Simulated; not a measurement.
**ZrAu2: a relaxation**

Aim: relax the cell and atoms of ZrAu2.

Method: DFT LDA, scalar-relativistic, plane waves, PAW.

## (1) The starting structure

It takes space group I4/mmm (No. 139, tetragonal). The conventional cell has a = 3.570 Å, b = 3.570 Å, c = 8.831 Å, α = 90.00°, β = 90.00°, γ = 90.00°. Zr (site symmetry 4/mmm) has 10 Au at 2.93 Å as nearest neighbours. Around Au (site symmetry 4mm) lie 5 Au at 2.91 to 2.97 Å and 5 Zr at 2.93 Å.

Structure file:

```
CELL_PARAMETERS angstrom
-1.78522 1.78522 4.41547
1.78522 -1.78522 4.41547
1.78522 1.78522 -4.41547
ATOMIC_POSITIONS crystal
Zr 0.00000 0.00000 0.00000
Au 0.66832 0.66832 0.00000
Au 0.33168 0.33168 0.00000
```

The structure comes from the Materials Project (structure only).

## (2) A first look at the start

Input file input.yaml:

```yaml
crystal:
  lattice:
    - [-1.78522135, 1.78522135, 4.41547012]
    - [1.78522135, -1.78522135, 4.41547012]
    - [1.78522135, 1.78522135, -4.41547012]
  atoms:
    - { symbol: Zr, position: [0.0, 0.0, 0.0] }
    - { symbol: Au, position: [0.66831812, 0.66831812, 0.0] }
    - { symbol: Au, position: [0.33168188, 0.33168188, 0.0] }
basis:
  ecutwfc: 420
kpoints:
  mp_grid: { grid: [8, 8, 8] }
hamiltonian:
  xc: lda
scf:
  occupations: { method: gaussian, width: 0.1 }
output:
  forces: true
  stress: true
  eigenvalues: true
```

The program printed (excerpt; [...] marks lines left out):

```text
Warning: RAYON_NUM_THREADS=1 ignored (pool sized by the plan → 1); use --threads N
[...]
Pseudopotentials: kind: paw
Pseudopotential: Zr, paw, valence charge 12, recommended cutoff 420 eV (normal), Zr.paw
Pseudopotential: Au, paw, valence charge 19, recommended cutoff 420 eV (normal), Au.paw
Functional definition: SPW92
[...]
Crystal: 3 atoms, lattice volume = 56.289 Å³
Basis set: ecut = 420 eV, 1079 PW (Γ), FFT grids on a1+a3, a2+a3, a3
Bands: 30, of which v1, the nominal top of the filled ones, is band 25 counted from 1 (24 counted from 0)
Symmetry: 16 space group operations
Space group: I4/mmm (ITA 139), of the structure as read, at distance tolerance 3.8e-5 Å
k-points: 59 of 512
[...]
SCF iter   1: F=—  HF=-29809.312457 eV  |F-HF|=—  |Δ(HF+E_count)|=         —  Δρ=8.47e-3  dr2=3.61e-2  ethr=1.77e-3  ⟨swp⟩=4.3  Hψ=5867  notcnv=0
[...]
SCF iter   6: F=-29809.306182 eV  HF=-29809.306182 eV  |F-HF|=2.83e-8  |Δ(HF+E_count)|=   3.13e-7  Δρ=1.06e-5  dr2=6.72e-8  ethr=2.00e-10  ⟨swp⟩=5.2  Hψ=7828  notcnv=0
[...]
SCF converged after 6 iterations
Free energy (F): -29809.306182 eV
[...]
E sigma→0 (E₀):  -29809.301114 eV
Entropy (-TS):   -0.010135 eV (-3.378 meV/atom)
Fermi energy:    18.654209 eV
[...]
--- Forces (eV/Å), atoms counted from 1 ---
  atom   1  Zr    -0.00000000     0.00000000    -0.00000000
  atom   2  Au     0.00000000     0.00000000     0.02770816
  atom   3  Au    -0.00000000     0.00000000    -0.02770816
[...]
--- Stress (GPa, compression-positive) ---
       -7.455451      -0.000000       0.000000
       -0.000000      -7.455451       0.000000
        0.000000       0.000000      -9.283933
  P = ⅓ Tr σ = -8.0649 GPa (-80.649 kbar)
--- Band table (eV; the first three rows and the last of 59) ---
[...]
```

Wall time 3.9 s (1 thread of an Arm CPU, shared host); peak memory 0.36 GiB.

From the probe: pressure -8.1 GPa, largest force 0.03 eV/Å, gap on this mesh none (metal). With stress or forces this large, a rough relaxation on a coarse mesh goes ahead of the careful one.

## (3) Rough relaxation on the coarse mesh

Edit input.yaml of step 2 so:

```diff
@@ -21 +21,6 @@
   eigenvalues: true
+relax:
+  adjacent_minimum: "off"
+  f_tol: 0.05
+  max_steps: 80
+  cell: { stress_tol: 0.5 }
```

The program printed:

```text
Warning: RAYON_NUM_THREADS=1 ignored (pool sized by the plan → 1); use --threads N
basis.fft_grid_basis auto: the FFT boxes are laid along the combinations [[1, 0, 1], [0, 1, 1], [0, 0, 1]] of the cell's own vectors, 3.570, 3.570 and 5.086 Å long. The dense box has 24×24×36 points. Along the cell's own vectors, as sized, it would have 36×36×36, 2.25 times as many. Of the 16 symmetry operations that the crystal satisfies within crystal.symmetry.tolerance (time reversal apart; of a slab, those that keep its plane) the dense box along the cell's own vectors carries 16, and the one as laid loses 12 of those. basis.fft_grid_basis: typed keeps the cell's own vectors: state it where this run's energies or levels are differenced outside the engine with another run's, or held beside a run that keeps those vectors.
Engine: dft, aarch64-unknown-linux-gnu
[... 4 set-up lines as earlier in the session ...]
  exchange = slater_x
  correlation = pw_c
Crystal: 3 atoms, lattice volume = 56.289 Å³
Basis set: ecut = 420 eV, 1079 PW (Γ), FFT grids on a1+a3, a2+a3, a3
Bands: 30, of which v1, the nominal top of the filled ones, is band 25 counted from 1 (24 counted from 0)
[... 2 set-up lines as earlier in the session ...]
k-points: 59 of 512
Non-local potential: Zr, projectors of the file, l = 0: 3, l = 1: 2, l = 2: 2, l = 3: 2
Non-local potential: Au, projectors of the file, l = 0: 3, l = 1: 2, l = 2: 2, l = 3: 1
PAW form: soft (Blöchl's): semilocal exchange-correlation on the pseudo side does not see the compensation charge
PAW frozen core: Zr, regenerated for the run's functional, and the local potential with it (the file was generated under x = pbe(κ = 0.804, μ = 0.2195149727645171), c = pbe(β = 0.06672455060314922))
PAW frozen core: Au, regenerated for the run's functional, and the local potential with it (the file was generated under x = pbe(κ = 0.804, μ = 0.2195149727645171), c = pbe(β = 0.06672455060314922))
PAW one-centre angular grid: Zr, 590 points (default); XC on 64 Gauss nodes
PAW one-centre angular grid: Au, 590 points (default); XC on 64 Gauss nodes
Initial density: superposition of atomic densities (neutral atoms: chi_scale 0, normalization atom), corrected by the library's trained network
Initial wavefunctions: pseudopotential atomic-orbital guess
Functional: x = slater, c = lda
SCF iter   1: F=—  HF=-29809.312457 eV  |F-HF|=—  |Δ(HF+E_count)|=         —  Δρ=8.47e-3  dr2=3.61e-2  ethr=1.77e-3  ⟨swp⟩=4.3  Hψ=5867  notcnv=0
preconditioner: auto → Kerker (q_TF=auto, 2.675 Å⁻¹)  [metal: Δε(μ)=0.045 eV  Ē_g=11.104 eV  σ=0.100 eV  W_gap=0.25  n_scr=14 (ndim 8)  ℏωp=28.0 eV  f_vac=0.000  D(μ)=1.86/eV (n_scr^D=10)]
SCF iter   2: F=—  HF=-29809.308123 eV  |F-HF|=—  |Δ(HF+E_count)|=   4.33e-3  Δρ=4.38e-3  dr2=8.61e-3  ethr=7.22e-5  ⟨swp⟩=1.0  Hψ=2243  notcnv=0
SCF iter   3: F=—  HF=-29809.306333 eV  |F-HF|=—  |Δ(HF+E_count)|=   1.79e-3  Δρ=9.40e-4  dr2=7.28e-4  ethr=1.72e-5  ⟨swp⟩=1.8  Hψ=2172  notcnv=0
SCF iter   4: F=—  HF=-29809.306194 eV  |F-HF|=—  |Δ(HF+E_count)|=   1.40e-4  Δρ=2.77e-4  dr2=4.35e-5  ethr=1.46e-6  ⟨swp⟩=2.3  Hψ=2349  notcnv=0
SCF iter   5: F=—  HF=-29809.306182 eV  |F-HF|=—  |Δ(HF+E_count)|=   1.16e-5  Δρ=5.37e-5  dr2=2.22e-6  ethr=8.69e-8  ⟨swp⟩=2.0  Hψ=2427  notcnv=0
SCF iter   6: F=-29809.306182 eV  HF=-29809.306182 eV  |F-HF|=2.83e-8  |Δ(HF+E_count)|=   3.13e-7  Δρ=1.06e-5  dr2=6.72e-8  ethr=2.00e-10  ⟨swp⟩=5.2  Hψ=7828  notcnv=0
SCF 1 converged in 6 iterations: F = -29809.306182 eV  dr2 = 6.72e-8
relax step   1: F+E_penalty+E_count = -29809.30618170 eV  Δ(F+E_penalty+E_count) = +0.000e0 eV  max|allowed force component| = 2.771e-2 eV/Å  Δτ_max = 0.0000 Å  P = -8.065 GPa  Ω = 56.289 Å³  (6 SCF iters, dr2 threshold 1.00e-7 eV, accepted)
Crystal: 3 atoms, lattice volume = 49.184 Å³
Basis set: ecut = 420 eV, 943 PW (Γ), FFT grids on a1+a3, a2+a3, a3
Initial density: handed on by an earlier stage of this run
Initial wavefunctions: those handed on with the density
iter 1 solved again at ethr=2.69e-3 eV; its pass at ethr=3.10e-3 eV (dr2=1.34e0 eV) is discarded
SCF iter   1: F=—  HF=-29809.426633 eV  |F-HF|=—  |Δ(HF+E_count)|=         —  Δρ=3.41e-2  dr2=1.35e0  ethr=2.69e-3  ⟨swp⟩=1.0  Hψ=8179  notcnv=0
preconditioner: auto → Kerker (q_TF=auto, 2.736 Å⁻¹)  [metal: Δε(μ)=0.031 eV  Ē_g=11.674 eV  σ=0.100 eV  W_gap=0.17  n_scr=14 (ndim 8)  ℏωp=30.0 eV  f_vac=0.000  D(μ)=0.97/eV (n_scr^D=2)]
SCF iter   2: F=—  HF=-29809.179509 eV  |F-HF|=—  |Δ(HF+E_count)|=   2.47e-1  Δρ=1.17e-2  dr2=1.63e-1  ethr=2.69e-3  ⟨swp⟩=2.0  Hψ=2114  notcnv=0
SCF iter   3: F=—  HF=-29809.146320 eV  |F-HF|=—  |Δ(HF+E_count)|=   3.32e-2  Δρ=4.61e-3  dr2=1.61e-2  ethr=3.27e-4  ⟨swp⟩=1.7  Hψ=2329  notcnv=0  defer=8
SCF iter   4: F=—  HF=-29809.142816 eV  |F-HF|=—  |Δ(HF+E_count)|=   3.50e-3  Δρ=8.09e-4  dr2=3.62e-4  ethr=3.23e-5  ⟨swp⟩=2.7  Hψ=2663  notcnv=0  defer=8
SCF iter   5: F=—  HF=-29809.142698 eV  |F-HF|=—  |Δ(HF+E_count)|=   1.19e-4  Δρ=2.26e-4  dr2=5.49e-5  ethr=7.24e-7  ⟨swp⟩=2.0  Hψ=2836  notcnv=0  defer=8
SCF iter   6: F=—  HF=-29809.142682 eV  |F-HF|=—  |Δ(HF+E_count)|=   1.59e-5  Δρ=3.60e-5  dr2=5.25e-7  ethr=1.10e-7  ⟨swp⟩=2.0  Hψ=2459  notcnv=0  defer=9
SCF iter   7: F=-29809.142682 eV  HF=-29809.142682 eV  |F-HF|=6.97e-8  |Δ(HF+E_count)|=   9.32e-8  Δρ=1.17e-5  dr2=9.58e-8  ethr=6.00e-10  ⟨swp⟩=6.9  Hψ=6992  notcnv=0
SCF 2 converged in 7 iterations: F = -29809.142682 eV  dr2 = 9.58e-8
relax step   2: F+E_penalty+E_count = -29809.14268153 eV  Δ(F+E_penalty+E_count) = +1.635e-1 eV  max|allowed force component| = 1.466e-1 eV/Å  Δτ_max = 0.0010 Å  P = +19.046 GPa  Ω = 49.184 Å³  energy of the carried Pulay correction = +1.804e-3 eV  (7 SCF iters, dr2 threshold 3.00e-7 eV, rejected (line search))
Crystal: 3 atoms, lattice volume = 53.970 Å³
iter 1 solved again at ethr=1.48e-3 eV; its pass at ethr=3.10e-3 eV (dr2=7.41e-1 eV) is discarded
SCF iter   1: F=—  HF=-29809.542903 eV  |F-HF|=—  |Δ(HF+E_count)|=         —  Δρ=2.31e-2  dr2=7.48e-1  ethr=1.48e-3  ⟨swp⟩=1.0  Hψ=8112  notcnv=0
preconditioner: auto → Kerker (q_TF=auto, 2.694 Å⁻¹)  [metal: Δε(μ)=0.003 eV  Ē_g=11.670 eV  σ=0.100 eV  W_gap=0.01  n_scr=14 (ndim 8)  ℏωp=28.6 eV  f_vac=0.000  D(μ)=2.04/eV (n_scr^D=14)]
SCF iter   2: F=—  HF=-29809.404098 eV  |F-HF|=—  |Δ(HF+E_count)|=   1.39e-1  Δρ=9.02e-3  dr2=1.17e-1  ethr=1.48e-3  ⟨swp⟩=2.0  Hψ=2120  notcnv=0
SCF iter   3: F=—  HF=-29809.380380 eV  |F-HF|=—  |Δ(HF+E_count)|=   2.37e-2  Δρ=3.16e-3  dr2=7.24e-3  ethr=2.34e-4  ⟨swp⟩=1.6  Hψ=2300  notcnv=0  defer=3
SCF iter   4: F=—  HF=-29809.378846 eV  |F-HF|=—  |Δ(HF+E_count)|=   1.53e-3  Δρ=5.97e-4  dr2=3.54e-4  ethr=1.45e-5  ⟨swp⟩=2.7  Hψ=2717  notcnv=0  defer=3
SCF iter   5: F=—  HF=-29809.378743 eV  |F-HF|=—  |Δ(HF+E_count)|=   1.03e-4  Δρ=1.41e-4  dr2=1.49e-5  ethr=7.09e-7  ⟨swp⟩=2.1  Hψ=2496  notcnv=0  defer=3
SCF iter   6: F=—  HF=-29809.378734 eV  |F-HF|=—  |Δ(HF+E_count)|=   8.83e-6  Δρ=3.04e-5  dr2=4.97e-7  ethr=2.98e-8  ⟨swp⟩=2.0  Hψ=2506  notcnv=0  defer=3
SCF iter   7: F=—  HF=-29809.378739 eV  |F-HF|=—  |Δ(HF+E_count)|=   5.10e-6  Δρ=1.12e-5  dr2=9.83e-8  ethr=9.95e-10  ⟨swp⟩=2.0  Hψ=2675  notcnv=0  defer=3
SCF iter   8: F=-29809.378739 eV  HF=-29809.378739 eV  |F-HF|=1.68e-9  |Δ(HF+E_count)|=   1.94e-8  Δρ=2.01e-6  dr2=2.38e-9  ethr=6.00e-12  ⟨swp⟩=5.6  Hψ=7766  notcnv=0
SCF 3 converged in 8 iterations: F = -29809.378739 eV  dr2 = 2.38e-9
relax step   3: F+E_penalty+E_count = -29809.37873923 eV  Δ(F+E_penalty+E_count) = -7.256e-2 eV  max|allowed force component| = 2.999e-2 eV/Å  Δτ_max = 0.0023 Å  P = -1.449 GPa  Ω = 53.970 Å³  energy of the carried Pulay correction = +5.645e-4 eV  (8 SCF iters, accepted)
Crystal: 3 atoms, lattice volume = 53.545 Å³
Basis set: ecut = 420 eV, 1055 PW (Γ), FFT grids on a1+a3, a2+a3, a3
iter 1 solved again at ethr=9.78e-6 eV; its pass at ethr=3.10e-3 eV (dr2=4.89e-3 eV) is discarded
SCF iter   1: F=—  HF=-29809.382125 eV  |F-HF|=—  |Δ(HF+E_count)|=         —  Δρ=2.01e-3  dr2=5.40e-3  ethr=9.78e-6  ⟨swp⟩=1.2  Hψ=6460  notcnv=0
preconditioner: auto → Kerker (q_TF=auto, 2.697 Å⁻¹)  [metal: Δε(μ)=0.028 eV  Ē_g=11.422 eV  σ=0.100 eV  W_gap=0.16  n_scr=14 (ndim 8)  ℏωp=28.7 eV  f_vac=0.000  D(μ)=1.75/eV (n_scr^D=10)]
SCF iter   2: F=—  HF=-29809.381166 eV  |F-HF|=—  |Δ(HF+E_count)|=   9.59e-4  Δρ=7.44e-4  dr2=7.44e-4  ethr=9.78e-6  ⟨swp⟩=1.6  Hψ=1825  notcnv=0
SCF iter   3: F=—  HF=-29809.381014 eV  |F-HF|=—  |Δ(HF+E_count)|=   1.52e-4  Δρ=2.66e-4  dr2=5.83e-5  ethr=1.49e-6  ⟨swp⟩=2.0  Hψ=2191  notcnv=0
SCF iter   4: F=—  HF=-29809.381007 eV  |F-HF|=—  |Δ(HF+E_count)|=   6.76e-6  Δρ=4.85e-5  dr2=1.75e-6  ethr=1.17e-7  ⟨swp⟩=2.0  Hψ=2563  notcnv=0
SCF iter   5: F=-29809.381006 eV  HF=-29809.381006 eV  |F-HF|=1.10e-7  |Δ(HF+E_count)|=   5.65e-7  Δρ=1.37e-5  dr2=1.69e-7  ethr=6.00e-10  ⟨swp⟩=5.5  Hψ=7360  notcnv=0
SCF 4 converged in 5 iterations: F = -29809.381006 eV  dr2 = 1.69e-7
relax step   4: F+E_penalty+E_count = -29809.38100625 eV  Δ(F+E_penalty+E_count) = -2.267e-3 eV  max|allowed force component| = 1.872e-3 eV/Å  Δτ_max = 0.0025 Å  P = -0.035 GPa  Ω = 53.545 Å³  energy of the carried Pulay correction = +6.712e-4 eV  (5 SCF iters, dr2 threshold 3.00e-7 eV, accepted)
Initial wavefunctions: pseudopotential atomic-orbital guess (no wavefunctions were taken with the density)
iter 1 solved again at ethr=8.34e-9 eV; its pass at ethr=3.10e-3 eV (dr2=4.17e-6 eV) is discarded
SCF iter   1: F=—  HF=-29809.380302 eV  |F-HF|=—  |Δ(HF+E_count)|=         —  Δρ=9.16e-5  dr2=7.27e-7  ethr=8.34e-9  ⟨swp⟩=3.7  Hψ=11342  notcnv=0
preconditioner: auto → Kerker (q_TF=auto, 2.697 Å⁻¹)  [metal: Δε(μ)=0.015 eV  Ē_g=11.443 eV  σ=0.100 eV  W_gap=0.09  n_scr=14 (ndim 8)  ℏωp=28.7 eV  f_vac=0.000  D(μ)=1.78/eV (n_scr^D=10)]
SCF iter   2: F=—  HF=-29809.380302 eV  |F-HF|=—  |Δ(HF+E_count)|=   5.32e-8  Δρ=4.83e-5  dr2=2.36e-7  ethr=1.45e-9  ⟨swp⟩=1.5  Hψ=2427  notcnv=0
SCF iter   3: F=—  HF=-29809.380302 eV  |F-HF|=—  |Δ(HF+E_count)|=   2.76e-8  Δρ=4.25e-6  dr2=9.91e-9  ethr=4.72e-10  ⟨swp⟩=2.4  Hψ=3228  notcnv=0
SCF iter   4: F=-29809.380302 eV  HF=-29809.380302 eV  |F-HF|=1.41e-9  |Δ(HF+E_count)|=   1.56e-9  Δρ=1.58e-6  dr2=2.34e-9  ethr=6.00e-12  ⟨swp⟩=4.2  Hψ=5889  notcnv=0
SCF 5 converged in 4 iterations: F = -29809.380302 eV  dr2 = 2.34e-9
relax step   5: F+E_penalty+E_count = -29809.38030187 eV  Δ(F+E_penalty+E_count) = +7.044e-4 eV  max|allowed force component| = 1.764e-3 eV/Å  Δτ_max = 0.0000 Å  P = -0.031 GPa  Ω = 53.545 Å³  stress off target by 1.48e-1 GPa  SCF on the basis re-selected at this cell (its energy is not comparable with the rows above)  (4 SCF iters)
basis re-selected at this cell: Δ(F+E_penalty+E_count) = +7.044e-4 eV, ΔP = +0.004 GPa vs the last step (what re-selecting the basis moved, of the pressure what is left beyond the Pulay correction that the steps carried, after the strain that the cell walked since its last selection, with what the two solves' SCF thresholds leave and, on support functions, any second-order correction that the steps lacked; it is no measure of the basis error at this ecutwfc). This SCF's stress stands 1.48e-1 GPa from its target on what of the cell is left free (relax.cell.stress_tol is 5.00e-1 GPa) and its largest allowed force component is 1.76e-3 eV/Å (relax.f_tol is 5.00e-2 eV/Å): within both
SCF converged after 4 iterations
Free energy (F): -29809.380302 eV
Harris-Foulkes:  -29809.380302 eV  (|F-HF|=1.41e-9)
Internal energy: -29809.371408 eV  (E = F + TS)
E sigma→0 (E₀):  -29809.375855 eV
Entropy (-TS):   -0.008894 eV (-2.965 meV/atom)
Fermi energy:    19.860109 eV
--- Per-component energies (eV) ---
  E_band       = -527.328610
  E_kinetic    = 1546.144597
  E_local      = -4320.990933  (includes V_loc(G=0)·N_el)
  E_nonlocal   = 239.763832
  E_hartree    = 1783.748581
  E_xc         = -617.776921
  E_vxc        = -745.686273  (∫ρ·V_xc dr)
  E_paw        = -21692.997198  (= ΣΔE_a)
  E_vpaw       = -814.059618  (= ΣTr[D̂ρ^β])
  E_aug_tail   = 0.002631  (compensation charges beyond the density's cutoff)
  E_ewald      = -6748.681834
  E_core_change = 1.415836  (= ΣΔE_core)
  E_smearing   = -0.008894  (= −TS)
  E_closure    = -0.000000  (closes the sum)
  Σ components = -29809.380302   (vs F -29809.380302, Δ=0.00e0)
--- Forces (eV/Å), atoms counted from 1 ---
  atom   1  Zr    -0.00000000     0.00000000    -0.00000000
  atom   2  Au     0.00000000     0.00000000     0.00176418
  atom   3  Au     0.00000000     0.00000000    -0.00176418
  max |Σ_I F_I| component: 6.51e-19 eV/Å
--- Stress (GPa, compression-positive) ---
        0.027271       0.000000       0.000000
        0.000000       0.027271       0.000000
        0.000000       0.000000      -0.148316
  P = ⅓ Tr σ = -0.0313 GPa (-0.313 kbar)
--- Band table (eV; the first three rows and the last of 59) ---
  k-point 0: bands = ["-86.9892", "-86.9785", "-38.3940", "-38.3003", "-38.2810", "-38.2810", "-38.2014", "-38.2014", "-29.6306", "-7.7767", "-7.6179", "-7.6179", "10.1741", "13.0956", "13.7348", "13.8880", "14.0440", "14.4223", "14.5825", "14.5825", "14.8225", "14.8225", "16.0623", "17.6772", "19.8783", "20.0920", "20.0920", "21.4346", "22.4659", "26.6937"]
  k-point 1: bands = ["-86.9885", "-86.9791", "-38.3930", "-38.3134", "-38.2838", "-38.2582", "-38.2143", "-38.2011", "-29.6256", "-7.7687", "-7.6524", "-7.6483", "10.6597", "13.2291", "13.5606", "13.8007", "14.0215", "14.2048", "14.5032", "14.5983", "14.7095", "15.2162", "15.9860", "17.9862", "19.6455", "19.8805", "19.9880", "22.2648", "23.2228", "26.4807"]
  k-point 2: bands = ["-86.9868", "-86.9806", "-38.3887", "-38.3216", "-38.2906", "-38.2469", "-38.2269", "-38.2002", "-29.6142", "-7.7530", "-7.7275", "-7.7208", "11.7000", "13.1160", "13.4191", "13.5754", "14.1291", "14.2676", "14.5131", "14.7007", "14.8526", "15.5996", "16.1831", "18.3480", "19.1849", "19.7196", "20.5719", "21.2831", "23.4024", "26.1950"]
  k-point 58: bands = ["-86.9876", "-86.9801", "-38.3510", "-38.3446", "-38.2853", "-38.2853", "-38.1970", "-38.1970", "-29.6269", "-7.8008", "-7.6142", "-7.6142", "11.9448", "12.4670", "12.5618", "13.4811", "14.0120", "14.0120", "14.0183", "15.1910", "15.1910", "15.2871", "15.6132", "16.3995", "19.6679", "21.9556", "21.9556", "22.0793", "22.6424", "24.1099"]
--- Relaxed structure (4 steps of the walk, 3 accepted, 1 SCFs on fresh bases) ---
  F+E_penalty+E_count = -29809.38030187 eV   max|allowed force component| = 1.764e-3 eV/Å   (the final SCF, on the basis selected at the relaxed cell)
  cell:  # Å, volume = 53.5451 Å³
    - [-1.7583091211098543, 1.7583091211098543, 4.329810570757302]
    - [1.7583091211098543, -1.7583091211098543, 4.329810570757302]
    - [1.7583091211098543, 1.7583091211098543, -4.329810570757302]
  atoms:
    - { symbol: Zr, position: [-1.3920269703189112e-36, 4.2268197497345176e-36, 3.090365696029386e-36] }
    - { symbol: Au, position: [0.6688603690364366, 0.6688603690364366, 2.700379425715606e-34] }
    - { symbol: Au, position: [0.3311396309635635, 0.3311396309635635, 1.3306779987822829e-34] }
```

Wall time 24 s (1 thread of an Arm CPU, shared host); peak memory 0.38 GiB.

Relaxation path:

```csv
step,E - E(step 1) (eV/cell),largest force component (eV/Å),pressure (GPa),volume (Å³)
1,0.0000,0.0277,-8.06,56.29
2,0.1635,0.1466,19.05,49.18
3,-0.0726,0.0300,-1.45,53.97
4,-0.0748,0.0019,-0.03,53.55
5,-0.0741,0.0018,-0.03,53.55
```

Step 1 is the start. Step 5 repeats the geometry before it on a plane-wave basis chosen anew for that cell, so its energy need not be comparable with the rows above. The walk judges its steps with a correction for the finite basis (Pulay term) that this column leaves out, so accepted steps can climb here and lower ones be refused.

Lengths and angles in the start's conventional setting:

|  | before | after | change |
| --- | --- | --- | --- |
| a (Å) | 3.570 | 3.517 | -1.5 % |
| b (Å) | 3.570 | 3.517 | -1.5 % |
| c (Å) | 8.831 | 8.660 | -1.9 % |
| volume (Å³/atom) | 18.76 | 17.85 | -4.9 % |
| shortest distance (Å) | 2.908 | 2.856 | -1.8 % |
| space group (0.01 Å) | I4/mmm | I4/mmm | same |

The run keeps the 16 symmetry operations of the start, so it could not have lowered the symmetry.

(Part 1 of 2 ends here.)
